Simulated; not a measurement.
# Co3Sn2S2 (R-3m): from the first guess to the electronic structure

What volume does Co3Sn2S2 (R-3m) take, and is it a metal or an insulator at this level? The pressure is brought towards zero step by step, and the electronic structure follows.

Program: an electronic-structure code. Level of theory: DFT PBE, scalar-relativistic, plane waves, PAW. These are calculated values, not measurements.

Spin polarisation is switched off on purpose; where the compound carries moments, volume, stiffness and gap are then not the real material's.

**The experiment to reproduce.**

“Unconventional critical behaviors at the magnetic phase transition of Co3Sn2S2 kagome ferromagnet”, 2020, arxiv:2005.13920 reports, for a powder of Co3Sn2S2: lattice constant a 5.3689 ± 0.0001 Å; lattice constant c 13.1786 ± 0.0003 Å.

The results are compared with them further down.

### 1 The system as given

The structure is trigonal, space group R-3m (No. 166). Conventional cell: a = 5.357 Å, b = 5.357 Å, c = 13.127 Å, α = 90.00°, β = 90.00°, γ = 120.00°. Co (site symmetry 2/m) is surrounded by 2 S at 2.17 Å. Around Sn (site symmetry -3m) lie 6 Co at 2.68 Å and 2 S at 2.85 Å. Sn (site symmetry -3m) has 6 Co at 2.68 Å as nearest neighbours. Around S (site symmetry 3m) lie 3 Co at 2.17 Å and 1 Sn at 2.85 Å.

As a file:

```
CELL_PARAMETERS angstrom
2.67869 1.54655 4.37580
-2.67869 1.54655 4.37580
0.00000 -3.09309 4.37580
ATOMIC_POSITIONS crystal
Co 0.00000 0.00000 0.50000
Co 0.50000 0.00000 0.00000
Co 0.00000 0.50000 0.00000
Sn 0.50000 0.50000 0.50000
Sn 0.00000 0.00000 0.00000
S 0.28300 0.28300 0.28300
S 0.71700 0.71700 0.71700
```

### 2 Relaxing cell and atoms

The input, input.yaml:

```yaml
crystal:
  lattice:
    - [2.678695, 1.5465452793, 4.3758]
    - [-2.678695, 1.5465452793, 4.3758]
    - [0.0, -3.0930905587, 4.3758]
  atoms:
    - { symbol: Co, position: [0.0, 0.0, 0.5] }
    - { symbol: Co, position: [0.5, 0.0, 0.0] }
    - { symbol: Co, position: [0.0, 0.5, 0.0] }
    - { symbol: Sn, position: [0.5, 0.5, 0.5] }
    - { symbol: Sn, position: [0.0, 0.0, 0.0] }
    - { symbol: S, position: [0.283, 0.283, 0.283] }
    - { symbol: S, position: [0.717, 0.717, 0.717] }
basis:
  ecutwfc: 420
  ecutrho_ratio: 4
kpoints:
  mp_grid: { grid: [8, 8, 8] }
hamiltonian:
  xc: pbe
scf:
  occupations: { method: gaussian, width: 0.05 }
output:
  forces: true
  stress: true
  eigenvalues: true
relax:
  f_tol: 0.01
  max_steps: 60
  cell: { stress_tol: 0.04 }
```

Launch:

```
$ dft run input.yaml --threads 1 --pin off --max-ram 2560MiB --backend cpu --events-out ev --progress --plain --runs-dir out
```

Standard output, shortened:

```text
Warning: RAYON_NUM_THREADS=1 ignored (pool sized by the plan → 1); use --threads N
[...]
Pseudopotentials: kind: paw
Pseudopotential: Co, paw, valence charge 17, recommended cutoff 420 eV (normal), Co.paw
Pseudopotential: Sn, paw, valence charge 14, recommended cutoff 420 eV (normal), Sn.paw
Pseudopotential: S, paw, valence charge 6, recommended cutoff 420 eV (normal), S.paw
Functional definition: PBE
[...]
Crystal: 7 atoms, lattice volume = 108.766 Å³
Basis set: ecut = 420 eV, 2109 PW (Γ), exchange–correlation on 72×72×72 points (8 copies of the dense FFT grid, shifted against one another)
Bands: 55, of which v1, the nominal top of the filled ones, is band 46 counted from 1 (45 counted from 0)
Symmetry: 12 space group operations
Space group: R-3m (ITA 166), of the structure as read, at distance tolerance 4.8e-5 Å
k-points: 65 of 512
[...]
SCF iter   1: F=—  HF=-29233.340860 eV  |F-HF|=—  |Δ(HF+E_count)|=         —  Δρ=3.69e-3  dr2=6.46e-3  ethr=1.77e-3  ⟨swp⟩=6.6  Hψ=13683  notcnv=0  defer=10
[...]
relax step   1: F+E_penalty+E_count = -29233.33858502 eV  Δ(F+E_penalty+E_count) = +0.000e0 eV  max|allowed force component| = 4.541e-1 eV/Å  Δτ_max = 0.0000 Å  P = +0.434 GPa  Ω = 108.766 Å³  (8 SCF iters, dr2 threshold 1.00e-7 eV, accepted)
[...]
  atom   2  Co    -0.00000000    -0.00000000     0.00000000
  atom   3  Co    -0.00000000    -0.00000000    -0.00000000
  atom   4  Sn    -0.00000000     0.00000000     0.00000000
  atom   5  Sn    -0.00000000     0.00000000     0.00000000
  atom   6  S     -0.00000000     0.00000000    -0.00350052
  atom   7  S     -0.00000000    -0.00000000     0.00350052
[...]
--- Stress (GPa, compression-positive) ---
       -0.030341       0.000000       0.000000
        0.000000      -0.030341      -0.000000
        0.000000      -0.000000       0.005135
  P = ⅓ Tr σ = -0.0185 GPa (-0.185 kbar)
--- Band table (eV; the first three rows and the last of 65) ---
[...]
--- Relaxed structure (5 steps of the walk, 5 accepted, 1 SCFs on fresh bases) ---
  F+E_penalty+E_count = -29233.35482882 eV   max|allowed force component| = 3.501e-3 eV/Å   (the final SCF, on the basis selected at the relaxed cell)
  cell:  # Å, volume = 110.0946 Å³
    - [2.6903961331563537, 1.5533009316878255, 4.390792132687897]
    - [-2.6903961331563537, 1.5533009316878255, 4.390792132687897]
    - [1.0417398049138903e-33, -3.106601863425822, 4.39079213267015]
  atoms:
    - { symbol: Co, position: [-2.7755575615628914e-17, -2.7755575615628914e-17, 0.4999999999999999] }
    - { symbol: Co, position: [0.49999999999999994, 0.0, 0.0] }
    - { symbol: Co, position: [0.0, 0.49999999999999994, 0.0] }
    - { symbol: Sn, position: [0.4999999999999999, 0.4999999999999999, 0.49999999999999994] }
    - { symbol: Sn, position: [-1.887789199891784e-20, -1.887789199891795e-20, -1.8877891998612984e-20] }
    - { symbol: S, position: [0.2805854897468113, 0.2805854897468113, 0.28058548974681125] }
    - { symbol: S, position: [0.7194145102531885, 0.7194145102531885, 0.7194145102531885] }
```

Run time: 68 s. Hardware: 1 thread of AMD EPYC 9R14 (Zen 4), shared host; peak memory 0.67 GiB.

How the relaxation went:

```csv
step,energy from step 1 (meV/atom),largest force component (eV/Å),pressure (GPa),volume (Å³/atom)
1,0.0,0.454,0.43,15.538
2,-1.6,0.054,-0.97,15.861
3,-2.1,0.059,-0.26,15.748
4,-2.2,0.037,0.11,15.719
5,-2.2,0.003,-0.02,15.728
6,-2.3,0.004,-0.02,15.728
```

Step 1 is the start. Step 6 repeats the geometry before it on a plane-wave basis chosen anew for the final cell, which shifts the energy by -0.1 meV/atom. The run keeps the 12 symmetry operations that it found, so it can't reach a distortion that breaks them.

Result: volume 15.728 Å³/atom, pressure -0.02 GPa, a metal on this mesh.

### 3 The cell, before and after

The cell before and after:

| cell as typed | before | after | change |
| --- | --- | --- | --- |
| a (Å) | 5.359 | 5.379 | +0.4 % |
| b (Å) | 5.359 | 5.379 | +0.4 % |
| c (Å) | 5.359 | 5.379 | +0.4 % |
| α (°) | 59.98 | 60.03 | +0.04° |
| β (°) | 59.98 | 60.03 | +0.04° |
| γ (°) | 59.98 | 60.03 | +0.04° |
| volume (Å³/atom) | 15.538 | 15.728 | +1.2 % |
| shortest distance (Å) | 2.173 | 2.160 | -0.6 % |
| space group | R-3m | R-3m | same |

### 4 The electronic structure

The input, input.yaml:

```yaml
crystal:
  lattice:
    - [2.6903961332, 1.5533009317, 4.3907921327]
    - [-2.6903961332, 1.5533009317, 4.3907921327]
    - [0.0, -3.1066018634, 4.3907921327]
  atoms:
    - { symbol: Co, position: [0.0, 0.0, 0.5] }
    - { symbol: Co, position: [0.5, 0.0, 0.0] }
    - { symbol: Co, position: [0.0, 0.5, 0.0] }
    - { symbol: Sn, position: [0.5, 0.5, 0.5] }
    - { symbol: Sn, position: [0.0, 0.0, 0.0] }
    - { symbol: S, position: [0.2805854897, 0.2805854897, 0.2805854897] }
    - { symbol: S, position: [0.7194145103, 0.7194145103, 0.7194145103] }
basis:
  ecutwfc: 420
  ecutrho_ratio: 4
kpoints:
  mp_grid: { grid: [8, 8, 8] }
  band_path:
    path:
      - [[0.0, 0.0, 0.0], [0.5, 0.5, 0.5], [0.74990104, 0.25009896, 0.5]]
      - [[0.5, -0.25009896, 0.25009896], [0.5, 0.0, 0.0], [0.0, 0.0, 0.0], [0.37504948, -0.37504948, 0.0]]
      - [[0.62495052, 0.0, 0.37504948], [0.5, 0.0, 0.5], [0.0, 0.0, 0.0]]
    npoints: 14
hamiltonian:
  xc: pbe
scf:
  occupations: { method: gaussian, width: 0.05 }
  n_extra_bands: 29
output:
  forces: true
  stress: true
  eigenvalues: true
  populations: true
  dos: { projected: true, de: 0.02, nscf_kmesh: { grid: [12, 12, 12] } }
  bader: true
```

Launch:

```
$ dft run input.yaml --threads 1 --pin off --max-ram 2560MiB --backend cpu --events-out ev --progress --plain --runs-dir out
```

Standard output:

```text
Warning: RAYON_NUM_THREADS=1 ignored (pool sized by the plan → 1); use --threads N
scf.n_extra_bands = 29 over 46 filled bands (N_el = 91.0): the run solves 75 bands
Engine: dft, x86_64-unknown-linux-gnu
[... 5 set-up lines as earlier in the session ...]
  parameter kappa = 0.804
  parameter beta = 0.06672455060314922
  exchange = pbe_x(kappa = kappa, mu = beta*pi^2/3)
  correlation = pbe_c(beta = beta)
Crystal: 7 atoms, lattice volume = 110.095 Å³
Basis set: ecut = 420 eV, 2109 PW (Γ), exchange–correlation on 72×72×72 points (8 copies of the dense FFT grid, shifted against one another)
Bands: 75, of which v1, the nominal top of the filled ones, is band 46 counted from 1 (45 counted from 0)
[... 2 set-up lines as earlier in the session ...]
k-points: 65 of 512
Non-local potential: Co, projectors of the file, l = 0: 3, l = 1: 2, l = 2: 3, l = 3: 1
Non-local potential: Sn, projectors of the file, l = 0: 2, l = 1: 2, l = 2: 2, l = 3: 2
Non-local potential: S, projectors of the file, l = 0: 2, l = 1: 2, l = 2: 2
PAW form: soft (Blöchl's): semilocal exchange-correlation on the pseudo side does not see the compensation charge
PAW one-centre angular grid: Co, 590 points (default); XC on 64 Gauss nodes
PAW one-centre angular grid: Sn, 590 points (default); XC on 64 Gauss nodes
PAW one-centre angular grid: S, 110 points (default); XC on 64 Gauss nodes
Initial density: superposition of atomic densities (neutral atoms: chi_scale 0, normalization atom), corrected by the library's trained network
Initial wavefunctions: pseudopotential atomic-orbital guess
Functional: x = pbe(κ = 0.804, μ = 0.2195149727645171), c = pbe(β = 0.06672455060314922)
SCF iter   1: F=—  HF=-29233.357391 eV  |F-HF|=—  |Δ(HF+E_count)|=         —  Δρ=3.71e-3  dr2=5.94e-3  ethr=1.77e-3  ⟨swp⟩=5.9  Hψ=20917  notcnv=0  defer=686
preconditioner: auto → Kerker (q_TF=auto, 2.643 Å⁻¹)  [metal: Δε(μ)=0.003 eV  Ē_g=18.233 eV  σ=0.050 eV  W_gap=0.04  n_scr=26 (ndim 8)  ℏωp=29.0 eV  f_vac=0.000  D(μ)=8.13/eV (n_scr^D=88)]
SCF iter   2: F=—  HF=-29233.354817 eV  |F-HF|=—  |Δ(HF+E_count)|=   2.57e-3  Δρ=1.81e-3  dr2=2.51e-3  ethr=6.53e-6  ⟨swp⟩=2.0  Hψ=7198  notcnv=0  defer=985
SCF iter   3: F=—  HF=-29233.354939 eV  |F-HF|=—  |Δ(HF+E_count)|=   1.22e-4  Δρ=5.40e-4  dr2=4.50e-4  ethr=2.75e-6  ⟨swp⟩=2.0  Hψ=4692  notcnv=0  defer=985
SCF iter   4: F=—  HF=-29233.354881 eV  |F-HF|=—  |Δ(HF+E_count)|=   5.78e-5  Δρ=1.94e-4  dr2=8.85e-5  ethr=4.95e-7  ⟨swp⟩=1.4  Hψ=3817  notcnv=0  defer=985
SCF iter   5: F=—  HF=-29233.354832 eV  |F-HF|=—  |Δ(HF+E_count)|=   4.87e-5  Δρ=1.20e-4  dr2=2.07e-5  ethr=9.73e-8  ⟨swp⟩=2.0  Hψ=4626  notcnv=0  defer=985
SCF iter   6: F=—  HF=-29233.354829 eV  |F-HF|=—  |Δ(HF+E_count)|=   3.44e-6  Δρ=3.27e-5  dr2=1.06e-6  ethr=2.28e-8  ⟨swp⟩=2.4  Hψ=4639  notcnv=0  defer=985
SCF iter   7: F=—  HF=-29233.354829 eV  |F-HF|=—  |Δ(HF+E_count)|=   4.12e-8  Δρ=1.42e-5  dr2=1.21e-7  ethr=1.16e-9  ⟨swp⟩=2.3  Hψ=5152  notcnv=0  defer=985
SCF iter   8: F=-29233.354829 eV  HF=-29233.354829 eV  |F-HF|=1.97e-8  |Δ(HF+E_count)|=   5.82e-9  Δρ=6.29e-6  dr2=3.18e-8  ethr=1.10e-10  ⟨swp⟩=11.6  Hψ=26420  notcnv=0
SCF 1 converged in 8 iterations: F = -29233.354829 eV  dr2 = 3.18e-8
NSCF: frozen V_eff on 101 k-points
NSCF: frozen V_eff on 189 k-points
SCF converged after 8 iterations
Free energy (F): -29233.354829 eV
Harris-Foulkes:  -29233.354829 eV  (|F-HF|=1.97e-8)
Internal energy: -29233.344325 eV  (E = F + TS)
E sigma→0 (E₀):  -29233.349577 eV
Entropy (-TS):   -0.010504 eV (-1.501 meV/atom)
Fermi energy:    13.921214 eV
--- Per-component energies (eV) ---
  E_band       = -981.958656
  E_kinetic    = 1958.645981
  E_local      = -13501.892396  (includes V_loc(G=0)·N_el)
  E_nonlocal   = 1367.984148
  E_hartree    = 6192.621739
  E_xc         = -1437.646273
  E_vxc        = -985.040497  (∫ρ·V_xc dr)
  E_paw        = -14030.777009  (= ΣΔE_a)
  E_vpaw       = -2206.906536  (= ΣTr[D̂ρ^β])
  E_aug_tail   = 0.000268  (compensation charges beyond the density's cutoff)
  E_ewald      = -9782.280785
  E_smearing   = -0.010504  (= −TS)
  E_closure    = -0.000000  (closes the sum)
  Σ components = -29233.354829   (vs F -29233.354829, Δ=0.00e0)
--- Forces (eV/Å), atoms counted from 1 ---
  atom   1  Co    -0.00000000    -0.00000000    -0.00000000
  atom   2  Co    -0.00000000     0.00000000    -0.00000000
  atom   3  Co    -0.00000000     0.00000000    -0.00000000
  atom   4  Sn    -0.00000000     0.00000000    -0.00000000
  atom   5  Sn     0.00000000     0.00000000    -0.00000000
  atom   6  S     -0.00000000    -0.00000000    -0.00346838
  atom   7  S     -0.00000000     0.00000000     0.00346838
  max |Σ_I F_I| component: 1.39e-17 eV/Å
--- Stress (GPa, compression-positive) ---
       -0.030425      -0.000000       0.000000
        0.000000      -0.030425      -0.000000
        0.000000      -0.000000       0.005039
  P = ⅓ Tr σ = -0.0186 GPa (-0.186 kbar)
--- Band table (eV; the first three rows and the last of 65) ---
  k-point 0: bands = ["-80.9376", "-80.9271", "-80.9271", "-44.6445", "-44.5824", "-44.5824", "-44.1361", "-44.0996", "-44.0996", "-44.0530", "-44.0530", "-44.0246", "-7.8414", "-7.8414", "-7.8087", "-7.7689", "-7.7689", "-7.7152", "-7.7131", "-7.7131", "-7.6317", "-7.6317", "-1.2772", "0.5355", "5.4279", "7.2276", "7.7236", "7.8671", "7.8671", "9.1142", "9.9056", "9.9056", "11.1186", "11.2463", "11.2463", "11.3510", "11.3510", "11.7834", "12.1352", "12.1352", "12.5596", "12.5596", "12.9983", "13.0971", "13.0971", "13.8665", "14.1135", "14.1135", "14.1392", "14.6289", "17.2049", "17.2049", "17.7563", "17.7563", "17.9213", "22.3911", "24.0727", "24.0727", "24.2458", "24.2653", "24.2653", "24.9336", "25.5898", "25.5898", "25.6342", "26.6917", "26.6917", "27.2852", "27.3045", "27.3045", "27.5055", "27.5687", "27.5687", "30.3374", "30.7739"]
  k-point 1: bands = ["-80.9372", "-80.9275", "-80.9272", "-44.6423", "-44.5844", "-44.5824", "-44.1347", "-44.1002", "-44.0987", "-44.0541", "-44.0527", "-44.0259", "-7.8408", "-7.8405", "-7.8076", "-7.7670", "-7.7665", "-7.7151", "-7.7146", "-7.7143", "-7.6322", "-7.6314", "-1.2082", "0.4729", "5.3970", "7.0211", "7.7130", "7.8894", "7.8912", "9.1005", "9.7381", "10.0216", "11.0000", "11.1254", "11.1528", "11.4139", "11.4679", "11.9052", "12.1493", "12.2066", "12.6011", "12.6713", "12.9928", "13.1245", "13.1270", "13.9048", "14.0936", "14.1753", "14.4864", "14.7252", "16.8870", "17.0111", "17.6502", "18.1862", "18.3107", "22.0077", "23.3076", "23.3769", "24.0555", "24.3052", "24.4576", "24.8374", "25.0277", "25.4073", "26.1229", "26.2837", "27.0244", "27.2028", "27.6039", "27.6570", "28.0099", "28.0514", "28.6306", "29.6611", "30.0309"]
  k-point 2: bands = ["-80.9363", "-80.9285", "-80.9272", "-44.6362", "-44.5898", "-44.5822", "-44.1309", "-44.1021", "-44.0964", "-44.0569", "-44.0519", "-44.0292", "-7.8393", "-7.8383", "-7.8050", "-7.7619", "-7.7600", "-7.7189", "-7.7184", "-7.7147", "-7.6333", "-7.6304", "-1.0097", "0.2894", "5.3349", "6.4658", "7.6976", "7.9695", "8.2566", "8.9688", "9.3386", "10.1490", "10.8397", "11.0062", "11.0749", "11.3829", "11.6151", "12.0774", "12.2448", "12.3281", "12.6936", "12.8704", "12.9660", "13.1322", "13.1962", "14.0185", "14.0532", "14.3924", "14.8192", "15.4782", "16.5090", "16.7317", "17.5182", "19.0490", "19.1940", "21.2405", "22.1964", "22.4170", "23.1884", "23.4588", "24.6300", "24.7484", "24.9618", "25.3366", "26.0404", "26.3323", "26.7004", "26.9534", "27.3523", "28.0597", "28.0739", "28.8881", "29.1855", "29.6081", "29.6445"]
  k-point 64: bands = ["-80.9376", "-80.9272", "-80.9272", "-44.6445", "-44.5824", "-44.5824", "-44.1363", "-44.0997", "-44.0997", "-44.0530", "-44.0530", "-44.0246", "-7.8345", "-7.8345", "-7.8068", "-7.7430", "-7.7430", "-7.7277", "-7.7277", "-7.7120", "-7.6387", "-7.6387", "-0.4126", "-0.2563", "4.7640", "6.1580", "8.1293", "8.1293", "8.7411", "8.7411", "9.0857", "9.8423", "10.0936", "10.9943", "10.9943", "11.4141", "11.4141", "11.8338", "12.6219", "12.6219", "12.9696", "13.0604", "13.0604", "13.4910", "13.4910", "13.8648", "14.3174", "14.3174", "15.3570", "16.3874", "17.3839", "17.3839", "17.8466", "19.9782", "19.9977", "19.9977", "20.7607", "20.7607", "22.3829", "22.9256", "22.9256", "23.8301", "24.6748", "24.6748", "24.9622", "24.9622", "27.0267", "27.0499", "27.8544", "27.8544", "28.1510", "28.1510", "29.0457", "29.9514", "30.8073"]
--- Löwdin populations: 7 sites ---
  site symbol       q [e]
     0     Co     16.6077
     1     Co     16.6077
     2     Co     16.6077
     3     Sn     14.0438
     4     Sn     14.0253
     5      S      6.1867
     6      S      6.1867
  spilling = 0.008071 (of n_electrons = 91.000000)
--- Bader charges: 7 sites ---
  site symbol  charge [e]  shift [e]
     0     Co      0.0545     0.0022
     1     Co      0.0545     0.0022
     2     Co      0.0546     0.0022
     3     Sn      0.6361     0.0010
     4     Sn      0.6475     0.0011
     5      S     -0.7236     0.0043
     6      S     -0.7236     0.0043
  estimated error of the sums over rays = 6.6e-4 e
```

It took 2.1 min on 1 thread of AMD EPYC 9R14 (Zen 4), shared host; peak memory 1.1 GiB.

Result: volume 15.728 Å³/atom, pressure -0.02 GPa, a metal on this mesh.

From the band file, the three levels under and over the Fermi level at the path's corners (eV, zero at the Fermi level):

```csv
point,filled,empty
Γ,-0.82 -0.82 -0.06,0.19 0.19 0.22
T,-0.43 -0.43 -0.06,0.40 0.40 1.44
H2,-0.91 -0.88 -0.65,0.06 0.24 1.60
H0,-0.91 -0.88 -0.65,0.06 0.24 1.60
L,-0.89 -0.83 -0.40,0.11 0.34 0.49
S0,-0.69 -0.68 -0.14,0.35 1.65 1.81
S2,-0.69 -0.68 -0.14,0.35 1.65 1.81
F,-0.95 -0.77 -0.09,0.59 1.08 2.29
```

Bands that cross the Fermi level on the path (counted from 0), with the number of crossings: 45: 6.

States per cell in windows of 1 eV (zero at the Fermi level), total and by projection:

```csv
from,to,total,Co 3d,S 3p,Sn 5p,Co 4s
-7,-6,2.45,0.37,1.24,0.46,0.17
-6,-5,3.54,0.70,1.66,0.50,0.22
-5,-4,4.49,1.23,2.33,0.37,0.12
-4,-3,4.17,1.80,1.40,0.67,0.09
-3,-2,7.66,5.53,0.26,1.56,0.06
-2,-1,8.90,7.51,0.57,0.44,0.07
-1,0,7.30,6.27,0.47,0.30,0.02
0,1,4.61,3.05,0.67,0.39,0.07
1,2,3.11,1.07,0.48,1.09,0.05
2,3,3.00,0.71,0.52,1.29,0.07
3,4,3.97,0.59,0.65,2.16,0.16
4,5,1.61,0.18,0.15,0.57,0.40
5,6,2.39,0.09,0.14,0.29,1.02
```

Below -7 eV the file holds 3.9 more states, down to its end at -10 eV.

The projection uses the shells of the potentials' files: it has no valence p orbitals on Co, so such weight is missing from the shares.

### 5 Results

| quantity | value |
| --- | --- |
| space group | R-3m (No. 166) |
| conventional cell | a = 5.381 Å, b = 5.381 Å, c = 13.172 Å, α = 90.00°, β = 90.00°, γ = 120.00° |
| volume | 15.728 Å³/atom |
| pressure | -0.02 GPa |
| gap | none (metal) |
| states at the Fermi level | about 4 (mean within 0.5 eV; 9.5 at the level itself) per eV per cell |
| Bader charges | Co +0.05; Sn +0.64, +0.65; S -0.72 e |

**Reading.** Over the one relaxation shown the cell moved from 15.54 to 15.73 Å³/atom, a change of +1.2 %, where the pressure is zero within 0.02 GPa. There is no gap at this level of theory; the largest share of the states at the Fermi level is Co 3d (77 % of the projected weight). The Bader partition leaves Sn most positive, at +0.65 e. Measured lattice constant a of Co3Sn2S2: 5.3689 Å (powder; “Unconventional critical behaviors at the magnetic phase transition of Co3Sn2S2 kagome ferromagnet”, 2020, arxiv:2005.13920). This calculation gives 5.381 Å (+0.2 %). 4 values of this kind are on record (5.359 to 5.376 Å); this one was drawn at random among those near their median, those with a stated uncertainty first. The calculation is for 0 K without zero-point motion. A measured lattice constant c of Co3Sn2S2 is 13.1786 Å (powder; “Unconventional critical behaviors at the magnetic phase transition of Co3Sn2S2 kagome ferromagnet”, 2020, arxiv:2005.13920); the calculated 13.172 Å misses it by 0.0 %. 4 values of this kind are on record (13.115 to 13.183 Å); this one was drawn at random among those near their median, those with a stated uncertainty first. Spin polarisation wasn't allowed in this run. Spin–orbit coupling is left out, though the cell holds Sn; it can open a gap where p bands cross.
